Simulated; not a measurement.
**Al5HO8 (Akdalaite): checks on the settings of a gradient run**

More tests of how the quadrupolar parameters of Al5HO8 (Akdalaite) respond to changes of cell, atoms or settings. The cell is an entry of the Crystallography Open Database (COD; perhaps a calculated or model structure). Its positions were relaxed in an earlier run. Planned: a check of ecutrho_ratio with ecutwfc.

A COD entry behind a cell of this session may itself be a prediction, so a difference from it is no test against experiment.

Program: an electronic-structure code. Level of theory: DFT, PBE, plane-wave PAW, default files, scalar-relativistic, as far as a step names no other. These are calculated values, not measurements.

1 further run of the same task is left out (it didn't finish).

### Step 1. The system as given

The structure is hexagonal, space group P6_3mc (No. 186). Conventional cell: a = 5.615 Å, b = 5.615 Å, c = 8.824 Å, α = 90.00°, β = 90.00°, γ = 120.00°. Al (site symmetry m) has 6 O at 1.85 to 1.97 Å as nearest neighbours. Al (site symmetry 3m) is surrounded by 6 O at 1.87 to 2.03 Å. Al (site symmetry 3m) has 4 O at 1.81 to 1.83 Å as nearest neighbours. Around H (site symmetry 3m) lie 1 O at 0.99 Å. O (site symmetry m) has 3 Al at 1.85 to 1.87 Å as nearest neighbours. Around O (site symmetry m) lie 4 Al at 1.81 to 2.03 Å. Around O (site symmetry 3m) lie 1 H at 0.99 Å. O (site symmetry 3m) is surrounded by 4 Al at 1.83 to 1.90 Å.

Structure file:

```
CELL_PARAMETERS angstrom
5.61533 0.00000 0.00000
-2.80766 4.86302 0.00000
0.00000 0.00000 8.82410
ATOMIC_POSITIONS crystal
Al 0.33150 0.16575 0.14205
Al 0.66850 0.83425 0.64205
Al 0.83425 0.16575 0.14205
Al 0.16575 0.83425 0.64205
Al 0.33333 0.66667 0.34842
Al 0.66667 0.33333 0.84842
Al 0.66667 0.33333 0.46056
Al 0.33333 0.66667 0.96056
Al 0.83425 0.66850 0.14205
Al 0.16575 0.33150 0.64205
H 0.00000 0.00000 0.91060
H 0.00000 0.00000 0.41060
O 0.16581 0.83419 0.24499
O 0.83419 0.16581 0.74499
O 0.66837 0.83419 0.24499
O 0.33163 0.16581 0.74499
O 0.02907 0.51454 0.50645
O 0.97093 0.48546 0.00645
O 0.48546 0.51454 0.50645
O 0.51454 0.48546 0.00645
O 0.00000 0.00000 0.52259
O 0.00000 0.00000 0.02259
O 0.66667 0.33333 0.25343
O 0.33333 0.66667 0.75343
O 0.16581 0.33163 0.24499
O 0.83419 0.66837 0.74499
O 0.51454 0.02907 0.00645
O 0.48546 0.97093 0.50645
```

The earlier run gave: gap on the mesh 4.87 eV, largest force 0.013 eV/Å, pressure 2.0 GPa.

Site by site (atoms counted from 1):

| site | atoms | first shell | V_zz (10²¹ V/m²) | η | C_Q (MHz) |
| --- | --- | --- | --- | --- | --- |
| Al1 | 1, 2, 3, 4, … | 1 H at 2.60 Å, 6 O at 1.85–1.97 Å | 1.37 | 0.73 | 4.84 (²⁷Al) |
| Al5 | 5, 6 | 6 O at 1.87–2.03 Å | 0.58 | 0.00 | 2.07 (²⁷Al) |
| Al7 | 7, 8 | 4 O at 1.81–1.83 Å; also 6 O at 2.99–3.29 Å | 1.88 | 0.00 | 6.68 (²⁷Al) |
| H | 11, 12 | 1 O at 0.99 Å; also 3 O at 2.18 Å | 3.41 | 0.00 | 0.236 (²H) |
| O13 | 13, 14, 15, 16, … | 3 Al at 1.85–1.87 Å; also 1 H at 2.18 Å, 1 Al at 2.99 Å | -4.80 | 0.53 | 2.97 (¹⁷O) |
| O17 | 17, 18, 19, 20, … | 4 Al at 1.81–2.03 Å; also 1 Al at 3.33 Å | 3.09 | 0.03 | -1.91 (¹⁷O) |
| O21 | 21, 22 | 1 H at 0.99 Å, 3 Al at 1.93 Å; also 3 Al at 3.29 Å | 10.26 | 0.00 | -6.35 (¹⁷O) |
| O23 | 23, 24 | 4 Al at 1.83–1.90 Å; also 3 Al at 3.35 Å | 2.59 | 0.00 | -1.60 (¹⁷O) |

C_Q = eQV_zz/h, which is 24.18 MHz for Q = 1 b and V_zz = 10²¹ V/m²; η = (V_xx − V_yy)/V_zz. Q values from Pyykkö, Mol. Phys. 116, 1328 (2018).

### Step 2. Settings changed: basis.ecutrho_ratio = 4, basis.ecutwfc = 36.7 Ry

The input, input.yaml:

```yaml
crystal:
  lattice:
    - [5.6153273728, 0.0, 0.0]
    - [-2.8076636864, 4.8630161554, 0.0]
    - [0.0, 0.0, 8.8241]
  atoms:
    - { symbol: Al, position: [0.3314962286, 0.1657481143, 0.1420502164] }
    - { symbol: Al, position: [0.6685037714, 0.8342518857, 0.6420502164] }
    - { symbol: Al, position: [0.8342518857, 0.1657481143, 0.1420502164] }
    - { symbol: Al, position: [0.1657481143, 0.8342518857, 0.6420502164] }
    - { symbol: Al, position: [0.3333333333, 0.6666666667, 0.3484220474] }
    - { symbol: Al, position: [0.6666666667, 0.3333333333, 0.8484220474] }
    - { symbol: Al, position: [0.6666666667, 0.3333333333, 0.4605563698] }
    - { symbol: Al, position: [0.3333333333, 0.6666666667, 0.9605563698] }
    - { symbol: Al, position: [0.8342518857, 0.6685037714, 0.1420502164] }
    - { symbol: Al, position: [0.1657481143, 0.3314962286, 0.6420502164] }
    - { symbol: H, position: [0.0, 0.0, 0.9105991218] }
    - { symbol: H, position: [0.0, 0.0, 0.4105991218] }
    - { symbol: O, position: [0.1658135068, 0.8341864932, 0.2449903127] }
    - { symbol: O, position: [0.8341864932, 0.1658135068, 0.7449903127] }
    - { symbol: O, position: [0.6683729864, 0.8341864932, 0.2449903127] }
    - { symbol: O, position: [0.3316270136, 0.1658135068, 0.7449903127] }
    - { symbol: O, position: [0.0290731946, 0.5145365973, 0.5064511205] }
    - { symbol: O, position: [0.9709268054, 0.4854634027, 0.0064511205] }
    - { symbol: O, position: [0.4854634027, 0.5145365973, 0.5064511205] }
    - { symbol: O, position: [0.5145365973, 0.4854634027, 0.0064511205] }
    - { symbol: O, position: [0.0, 0.0, 0.5225936397] }
    - { symbol: O, position: [0.0, 0.0, 0.0225936397] }
    - { symbol: O, position: [0.6666666667, 0.3333333333, 0.2534338721] }
    - { symbol: O, position: [0.3333333333, 0.6666666667, 0.7534338721] }
    - { symbol: O, position: [0.1658135068, 0.3316270136, 0.2449903127] }
    - { symbol: O, position: [0.8341864932, 0.6683729864, 0.7449903127] }
    - { symbol: O, position: [0.5145365973, 0.0290731946, 0.0064511205] }
    - { symbol: O, position: [0.4854634027, 0.9709268054, 0.5064511205] }
kpoints:
  mp_grid: { grid: [4, 4, 2] }
scf:
  occupations: { method: fermi_dirac, width: 0.02 }
hamiltonian:
  xc: pbe
  pseudopotentials: { kind: paw }
output:
  forces: true
  stress: true
  populations: true
  efg:
    quadrupole_moments_barn: { Al: 0.1466, H: 0.00285783, O: -0.02558 }
    contact_densities: true
basis:
  ecutrho_ratio: 4
  ecutwfc: "36.7 Ry"
```

Run with:

```bash
dft run input.yaml --threads 1 --pin off --max-ram 3072MiB --backend cpu --events-out ev --progress --plain --runs-dir out
```

Output:

```text
Warning: RAYON_NUM_THREADS=1 ignored (pool sized by the plan → 1); use --threads N
Engine: dft, aarch64-unknown-linux-gnu
Pseudopotentials: kind: paw
Pseudopotential: Al, paw, valence charge 3, recommended cutoff 420 eV (normal), Al.paw
Pseudopotential: H, paw, valence charge 1, recommended cutoff 420 eV (normal), H.paw
Pseudopotential: O, paw, valence charge 6, recommended cutoff 420 eV (normal), O.paw
Functional definition: PBE
  parameter kappa = 0.804
  parameter beta = 0.06672455060314922
  exchange = pbe_x(kappa = kappa, mu = beta*pi^2/3)
  correlation = pbe_c(beta = beta)
Crystal: 28 atoms, lattice volume = 240.963 Å³
Basis set: ecut = 499.3289376138798 eV, 6063 PW (Γ), exchange–correlation on 90×90×144 points (8 copies of the dense FFT grid, shifted against one another)
Bands: 92, of which v1, the nominal top of the filled ones, is band 64 counted from 1 (63 counted from 0)
Symmetry: 12 space group operations
Space group: P63mc (ITA 186), of the structure as read, at distance tolerance 6.2e-5 Å
k-points: 8 of 32
Non-local potential: Al, projectors of the file, l = 0: 2, l = 1: 2, l = 2: 1
Non-local potential: H, projectors of the file, l = 0: 2, l = 1: 1
Non-local potential: O, projectors of the file, l = 0: 2, l = 1: 2, l = 2: 1
PAW form: soft (Blöchl's): semilocal exchange-correlation on the pseudo side does not see the compensation charge
PAW one-centre angular grid: Al, 110 points (default); XC on 64 Gauss nodes
PAW one-centre angular grid: H, 110 points (default); XC on 64 Gauss nodes
PAW one-centre angular grid: O, 110 points (default); XC on 64 Gauss nodes
Initial density: superposition of atomic densities (neutral atoms: chi_scale 0, normalization atom), corrected by the library's trained network
Initial wavefunctions: pseudopotential atomic-orbital guess
Functional: x = pbe(κ = 0.804, μ = 0.2195149727645171), c = pbe(β = 0.06672455060314922)
SCF iter   1: F=—  HF=-14523.973952 eV  |F-HF|=—  |Δ(HF+E_count)|=         —  Δρ=2.27e-3  dr2=8.31e-3  ethr=1.77e-3  ⟨swp⟩=7.1  Hψ=3513  notcnv=0  defer=80
preconditioner: auto → Resta (q_TF=auto, 2.455 Å⁻¹)  ε∞=3.5  [insulator: Δε(μ)=4.886 eV  Ē_g=17.202 eV  σ=0.020 eV  W_gap=1.00  n_scr=54 (ndim 8)  ℏωp=27.1 eV  f_vac=0.000  D(μ)=0.00/eV (n_scr^D=0)  ε∞_Penn≈3.5]
SCF iter   2: F=—  HF=-14523.976296 eV  |F-HF|=—  |Δ(HF+E_count)|=   2.34e-3  Δρ=1.22e-3  dr2=1.87e-3  ethr=6.49e-6  ⟨swp⟩=2.4  Hψ=1405  notcnv=0  defer=181
SCF iter   3: F=—  HF=-14523.976568 eV  |F-HF|=—  |Δ(HF+E_count)|=   2.72e-4  Δρ=4.85e-4  dr2=5.17e-4  ethr=1.46e-6  ⟨swp⟩=2.4  Hψ=1093  notcnv=0  defer=181
SCF iter   4: F=—  HF=-14523.976615 eV  |F-HF|=—  |Δ(HF+E_count)|=   4.72e-5  Δρ=9.65e-5  dr2=2.22e-5  ethr=4.04e-7  ⟨swp⟩=2.0  Hψ=938  notcnv=0  defer=181
SCF iter   5: F=—  HF=-14523.977018 eV  |F-HF|=—  |Δ(HF+E_count)|=   4.03e-4  Δρ=5.89e-5  dr2=5.71e-6  ethr=1.73e-8  ⟨swp⟩=2.0  Hψ=1044  notcnv=0  defer=181
SCF iter   6: F=—  HF=-14523.977017 eV  |F-HF|=—  |Δ(HF+E_count)|=   9.73e-7  Δρ=1.37e-5  dr2=3.18e-7  ethr=4.46e-9  ⟨swp⟩=2.0  Hψ=1066  notcnv=0  defer=181
SCF iter   7: F=-14523.977017 eV  HF=-14523.977017 eV  |F-HF|=1.22e-8  |Δ(HF+E_count)|=   2.94e-8  Δρ=3.78e-6  dr2=2.17e-8  ethr=7.81e-11  ⟨swp⟩=18.2  Hψ=4653  notcnv=0
SCF 1 converged in 7 iterations: F = -14523.977017 eV  dr2 = 2.17e-8
SCF converged after 7 iterations
Free energy (F): -14523.977017 eV
Harris-Foulkes:  -14523.977017 eV  (|F-HF|=1.22e-8)
Internal energy: -14523.977017 eV  (E = F + TS)
E sigma→0 (E₀):  -14523.977017 eV
Fermi energy:    9.722167 eV
--- Per-component energies (eV) ---
  E_band       = 40.450776
  E_kinetic    = 3145.949711
  E_local      = -5601.714970  (includes V_loc(G=0)·N_el)
  E_nonlocal   = 864.978770
  E_hartree    = 2052.771144
  E_xc         = -1620.321758
  E_vxc        = -1852.717771  (∫ρ·V_xc dr)
  E_paw        = -7214.605638  (= ΣΔE_a)
  E_vpaw       = -621.609468  (= ΣTr[D̂ρ^β])
  E_aug_tail   = 0.016384  (compensation charges beyond the density's cutoff)
  E_ewald      = -6151.050660
  E_smearing   = -0.000000  (= −TS)
  E_closure    = -0.000000  (closes the sum)
  Σ components = -14523.977017   (vs F -14523.977017, Δ=0.00e0)
--- Forces (eV/Å), atoms counted from 1 ---
  atom   1  Al    -0.00103444    -0.00059723     0.00245546
  atom   2  Al     0.00103444     0.00059723     0.00245546
  atom   3  Al     0.00103444    -0.00059723     0.00245546
  atom   4  Al    -0.00103444     0.00059723     0.00245546
  atom   5  Al     0.00000000     0.00000000     0.01290893
  atom   6  Al     0.00000000    -0.00000000     0.01290893
  atom   7  Al     0.00000000     0.00000000     0.00394417
  atom   8  Al     0.00000000    -0.00000000     0.00394417
  atom   9  Al    -0.00000000     0.00119447     0.00245546
  atom  10  Al    -0.00000000    -0.00119447     0.00245546
  atom  11  H      0.00000000    -0.00000000     0.01579049
  atom  12  H      0.00000000     0.00000000     0.01579049
  atom  13  O     -0.00027921     0.00016120    -0.00697995
  atom  14  O      0.00027921    -0.00016120    -0.00697995
  atom  15  O      0.00027921     0.00016120    -0.00697995
  atom  16  O     -0.00027921    -0.00016120    -0.00697995
  atom  17  O      0.00436008     0.00251729    -0.00188056
  atom  18  O     -0.00436008    -0.00251729    -0.00188056
  atom  19  O     -0.00436008     0.00251729    -0.00188056
  atom  20  O      0.00436008    -0.00251729    -0.00188056
  atom  21  O      0.00000000    -0.00000000    -0.01260334
  atom  22  O      0.00000000     0.00000000    -0.01260334
  atom  23  O      0.00000000     0.00000000    -0.00076292
  atom  24  O      0.00000000    -0.00000000    -0.00076292
  atom  25  O      0.00000000    -0.00032240    -0.00697995
  atom  26  O      0.00000000     0.00032240    -0.00697995
  atom  27  O      0.00000000     0.00503459    -0.00188056
  atom  28  O     -0.00000000    -0.00503459    -0.00188056
  max |Σ_I F_I| component: 1.24e-4 eV/Å
--- Stress (GPa, compression-positive) ---
        2.196644       0.000000       0.000000
        0.000000       2.196644       0.000000
        0.000000      -0.000000       1.643016
  P = ⅓ Tr σ = 2.0121 GPa (20.121 kbar)
--- PAW observables at the nuclei: V_zz in 10²¹ V/m², potentials from the cell's mean, atoms counted from 1 ---
  atom   1  Al V_zz =    +1.370809   η = 0.7294   by run symmetry: allowed   C_q = +4.8592 MHz
            electrostatic potential = -1230.377835 V   contact ρ = 10078.515128 e/Å³
  atom   2  Al V_zz =    +1.370809   η = 0.7294   by run symmetry: allowed   C_q = +4.8592 MHz
            electrostatic potential = -1230.377835 V   contact ρ = 10078.515128 e/Å³
  atom   3  Al V_zz =    +1.370809   η = 0.7294   by run symmetry: allowed   C_q = +4.8592 MHz
            electrostatic potential = -1230.377835 V   contact ρ = 10078.515128 e/Å³
  atom   4  Al V_zz =    +1.370809   η = 0.7294   by run symmetry: allowed   C_q = +4.8592 MHz
            electrostatic potential = -1230.377835 V   contact ρ = 10078.515128 e/Å³
  atom   5  Al V_zz =    +0.580404   η = 0.0000   by run symmetry: allowed   C_q = +2.0574 MHz
            electrostatic potential = -1230.208526 V   contact ρ = 10078.123358 e/Å³
  atom   6  Al V_zz =    +0.580404   η = 0.0000   by run symmetry: allowed   C_q = +2.0574 MHz
            electrostatic potential = -1230.208526 V   contact ρ = 10078.123358 e/Å³
  atom   7  Al V_zz =    +1.886765   η = 0.0000   by run symmetry: allowed   C_q = +6.6882 MHz
            electrostatic potential = -1229.940591 V   contact ρ = 10080.037056 e/Å³
  atom   8  Al V_zz =    +1.886765   η = 0.0000   by run symmetry: allowed   C_q = +6.6882 MHz
            electrostatic potential = -1229.940591 V   contact ρ = 10080.037056 e/Å³
  atom   9  Al V_zz =    +1.370809   η = 0.7294   by run symmetry: allowed   C_q = +4.8592 MHz
            electrostatic potential = -1230.377835 V   contact ρ = 10078.515129 e/Å³
  atom  10  Al V_zz =    +1.370809   η = 0.7294   by run symmetry: allowed   C_q = +4.8592 MHz
            electrostatic potential = -1230.377835 V   contact ρ = 10078.515129 e/Å³
  atom  11  H  V_zz =    +3.382324   η = 0.0000   by run symmetry: allowed   C_q = +0.2337 MHz
            electrostatic potential = -40.890926 V   contact ρ = 2.757319 e/Å³
  atom  12  H  V_zz =    +3.382324   η = 0.0000   by run symmetry: allowed   C_q = +0.2337 MHz
            electrostatic potential = -40.890926 V   contact ρ = 2.757319 e/Å³
  atom  13  O  V_zz =    -4.812423   η = 0.5262   by run symmetry: allowed   C_q = +2.9766 MHz
            electrostatic potential = -624.944282 V   contact ρ = 2154.426633 e/Å³
  atom  14  O  V_zz =    -4.812423   η = 0.5262   by run symmetry: allowed   C_q = +2.9766 MHz
            electrostatic potential = -624.944282 V   contact ρ = 2154.426633 e/Å³
  atom  15  O  V_zz =    -4.812423   η = 0.5262   by run symmetry: allowed   C_q = +2.9766 MHz
            electrostatic potential = -624.944282 V   contact ρ = 2154.426633 e/Å³
  atom  16  O  V_zz =    -4.812423   η = 0.5262   by run symmetry: allowed   C_q = +2.9766 MHz
            electrostatic potential = -624.944282 V   contact ρ = 2154.426633 e/Å³
  atom  17  O  V_zz =    +3.092926   η = 0.0275   by run symmetry: allowed   C_q = -1.9130 MHz
            electrostatic potential = -623.998789 V   contact ρ = 2154.687804 e/Å³
  atom  18  O  V_zz =    +3.092926   η = 0.0275   by run symmetry: allowed   C_q = -1.9130 MHz
            electrostatic potential = -623.998789 V   contact ρ = 2154.687804 e/Å³
  atom  19  O  V_zz =    +3.092926   η = 0.0275   by run symmetry: allowed   C_q = -1.9130 MHz
            electrostatic potential = -623.998789 V   contact ρ = 2154.687804 e/Å³
  atom  20  O  V_zz =    +3.092926   η = 0.0275   by run symmetry: allowed   C_q = -1.9130 MHz
            electrostatic potential = -623.998789 V   contact ρ = 2154.687804 e/Å³
  atom  21  O  V_zz =   +10.266742   η = 0.0000   by run symmetry: allowed   C_q = -6.3502 MHz
            electrostatic potential = -623.054958 V   contact ρ = 2153.568655 e/Å³
  atom  22  O  V_zz =   +10.266742   η = 0.0000   by run symmetry: allowed   C_q = -6.3502 MHz
            electrostatic potential = -623.054958 V   contact ρ = 2153.568655 e/Å³
  atom  23  O  V_zz =    +2.590723   η = 0.0000   by run symmetry: allowed   C_q = -1.6024 MHz
            electrostatic potential = -623.491796 V   contact ρ = 2154.161108 e/Å³
  atom  24  O  V_zz =    +2.590723   η = 0.0000   by run symmetry: allowed   C_q = -1.6024 MHz
            electrostatic potential = -623.491796 V   contact ρ = 2154.161108 e/Å³
  atom  25  O  V_zz =    -4.812423   η = 0.5262   by run symmetry: allowed   C_q = +2.9766 MHz
            electrostatic potential = -624.944282 V   contact ρ = 2154.426633 e/Å³
  atom  26  O  V_zz =    -4.812423   η = 0.5262   by run symmetry: allowed   C_q = +2.9766 MHz
            electrostatic potential = -624.944282 V   contact ρ = 2154.426633 e/Å³
  atom  27  O  V_zz =    +3.092926   η = 0.0275   by run symmetry: allowed   C_q = -1.9130 MHz
            electrostatic potential = -623.998789 V   contact ρ = 2154.687804 e/Å³
  atom  28  O  V_zz =    +3.092926   η = 0.0275   by run symmetry: allowed   C_q = -1.9130 MHz
            electrostatic potential = -623.998789 V   contact ρ = 2154.687804 e/Å³
--- Band table (eV; the first three rows and the last of 8) ---
  k-point 0: bands = ["-12.7360", "-12.4400", "-11.6737", "-11.4633", "-10.9343", "-10.4609", "-10.1290", "-10.1290", "-10.0453", "-10.0453", "-9.9247", "-9.5823", "-9.1899", "-9.1899", "-9.0884", "-9.0884", "-0.8636", "-0.7692", "-0.1996", "0.5814", "0.5814", "0.7446", "0.8956", "0.8956", "1.5922", "1.8531", "1.8531", "2.0048", "2.0664", "2.0664", "2.3554", "2.5934", "3.7047", "3.7047", "3.7843", "3.7843", "4.2156", "4.4649", "4.4649", "4.6612", "4.8715", "4.8715", "4.9863", "5.0002", "5.1113", "5.1113", "5.1994", "5.1994", "5.3362", "5.4829", "5.4829", "5.5850", "5.5850", "5.8574", "5.9606", "5.9606", "6.0145", "6.0145", "6.2807", "6.8397", "6.9660", "6.9660", "7.2756", "7.2756", "12.1504", "13.9458", "14.6781", "14.7515", "14.9499", "14.9499", "15.4365", "15.4997", "15.7350", "15.7350", "16.3042", "16.6250", "16.6250", "16.7158", "17.5377", "17.5726", "17.5726", "18.1236", "18.8357", "18.8357", "18.8608", "18.9041", "19.2153", "19.2153", "19.2187", "19.2187", "20.2881", "20.3798"]
[... 3 lines left out ...]
--- Löwdin populations: 28 sites ---
  site symbol       q [e]
     0     Al      1.7358
     1     Al      1.7358
     2     Al      1.7358
     3     Al      1.7358
     4     Al      1.7384
     5     Al      1.7384
     6     Al      1.6123
     7     Al      1.6123
     8     Al      1.7358
     9     Al      1.7358
    10      H      0.5921
    11      H      0.5921
    12      O      6.8347
    13      O      6.8347
    14      O      6.8347
    15      O      6.8347
    16      O      6.7908
    17      O      6.7908
    18      O      6.7908
    19      O      6.7908
    20      O      6.6760
    21      O      6.6760
    22      O      6.7948
    23      O      6.7948
    24      O      6.8347
    25      O      6.8347
    26      O      6.7908
    27      O      6.7908
  spilling = 0.007851 (of n_electrons = 128.000000)
```

Run time: 30 s. Hardware: 1 thread of Arm Neoverse V1, shared host; peak memory 0.57 GiB.

At the end: gap on the mesh 4.87 eV, largest force 0.016 eV/Å, pressure 2.0 GPa.

Against step 1 (V_zz in 10²¹ V/m²):

```tsv
site	atoms	V_zz, PBE relaxed	V_zz, new settings	η, PBE relaxed	η, new settings
Al1	1, 2, 3, …	1.37	1.37	0.73	0.73
Al5	5, 6	0.58	0.58	0.00	0.00
Al7	7, 8	1.88	1.89	0.00	0.00
H	11, 12	3.41	3.38	0.00	0.00
O13	13, 14, 15, …	-4.80	-4.81	0.53	0.53
O17	17, 18, 19, …	3.09	3.09	0.03	0.03
O21	21, 22	10.26	10.27	0.00	0.00
O23	23, 24	2.59	2.59	0.00	0.00
```

The sizes of the gradients above 0.15 moved by 0.2 % in the median, 0.8 % at the site that moves most (small gradients counted from 0.15; H, 3.409 to 3.382). The free energy moved by -3.2 meV/atom.

### Step 3. Results

| quantity | value |
| --- | --- |
| state (step 1) | gap on the mesh 4.87 eV, largest force 0.013 eV/Å, pressure 2.0 GPa |
| V_zz by site, step 1 (10²¹ V/m²) | Al1 1.37, Al5 0.58, Al7 1.88, H 3.41, O13 -4.80, O17 3.09, O21 10.26, O23 2.59 |
| largest C_Q in size, step 1 | 6.68 MHz, ²⁷Al at Al7 |
| step 2 (basis.ecutrho_ratio = 4, basis.ecutwfc = 36.7 Ry) against step 1 | 0.2 % in the median, 0.8 % at the site that moves most (small gradients counted from 0.15; H, 3.409 to 3.382) |

**Reading.** Site O21 (1 H at 0.99 Å, 3 Al at 1.93 Å; also 3 Al at 3.29 Å) carries the largest gradient.

These are semilocal Kohn-Sham gaps, which aren't the measured quantity. Such gaps usually fall short of the measured ones.
